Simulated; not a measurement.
Here is a calculation.

input.yaml

```yaml
crystal:
  lattice:
    - [-1.967, 1.967, 3.286]
    - [1.967, -1.967, 3.286]
    - [1.967, 1.967, -3.286]
  atoms:
    - { symbol: La, position: [0.0, 0.0, 0.0] }
    - { symbol: C, position: [0.597, 0.597, 0.0] }
    - { symbol: C, position: [0.403, 0.403, 0.0] }
hamiltonian:
  xc: pbe
  pseudopotentials: { kind: paw }
kpoints:
  mp_grid: { grid: [10, 10, 10] }
scf:
  occupations: { method: gaussian, width: 0.024 }
output:
  forces: true
  stress: true
  eigenvalues: true
  write_density: true
  write_potential: true
  elf: true
  volumetric_format: npy
```

Potentials or basis: built-in PAW.

Command:

```bash
$ dft run input.yaml --threads 2 --pin off --max-ram 5632MiB --backend cpu --events-out ev --progress --plain --runs-dir out
```

Task: Predict the pressure.

Result: 2.2 GPa.

Task: What does it give for the largest force?

Result: 1.265 eV/Å.

Task: What does it give for the band gap on the k mesh?

Result: None (metal or under the smearing width).

Forces on the atoms (eV/Å):
```
La   0.000  0.000  0.000
C    0.000  0.000  1.265
C    0.000  0.000 -1.265
```

Caveat: forces of over 1 eV/Å show positions far from the minimum, so gaps and moduli don't describe the material at rest. The run has no spin-orbit coupling, so splittings on La are missing.

Timing: the PBE single point behind this (3 atoms in its input) took 3.3 s of wall time on 2 threads of Intel Xeon Platinum 8375C (Ice Lake), with a peak memory of 0.4 GiB. The host was shared with other jobs. The program was a development build.
